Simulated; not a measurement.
LiAg:

```xyz
2
Lattice="3.1680 0.0000 0.0000 0.0000 3.1680 0.0000 0.0000 0.0000 3.1680" Properties=species:S:1:pos:R:3 pbc="T T T"
Ag    1.5840    1.5840    1.5840
Li    0.0000    0.0000    0.0000
```

Base run:

| Quantity | Value |
| --- | --- |
| Program | unnamed code |
| Functional | PBE |
| Potentials or basis | all-electron LAPW, scalar-relativistic |
| Cutoff | 194 eV (chosen from the basis error) |
| Basis error allowed | 0.001 eV/atom |
| k mesh | 8 × 8 × 8 |
| Occupations | fermi-dirac, width 0.05 eV |
| Spin | no spin polarisation |
| Hubbard terms | Ag d U = 3 eV |

Its results: band gap on the k mesh none (metal or under the smearing width); pressure 0.9 GPa.

**Question.** The run is repeated on the same cell with these changes: hubbard terms from Ag d U = 3 eV to none. What comes out?

**Answer.** Band gap on the k mesh none (metal or under the smearing width); pressure 0.3 GPa.

Caveats: U is the effective U less J, on atomic orbitals that reach past the spheres (some runs); U without spin polarisation on a metal has little footing (some runs); the U is typed as a test and isn't derived for this compound (some runs).

Wall time of the runs with 2 atoms in the input: PBE single point, 4.4 s; PBE+U single point, 6.1 s. They ran on one thread of Arm Neoverse V1. Each time covers all that its run computed. The hosts were shared, and the program was a development build.
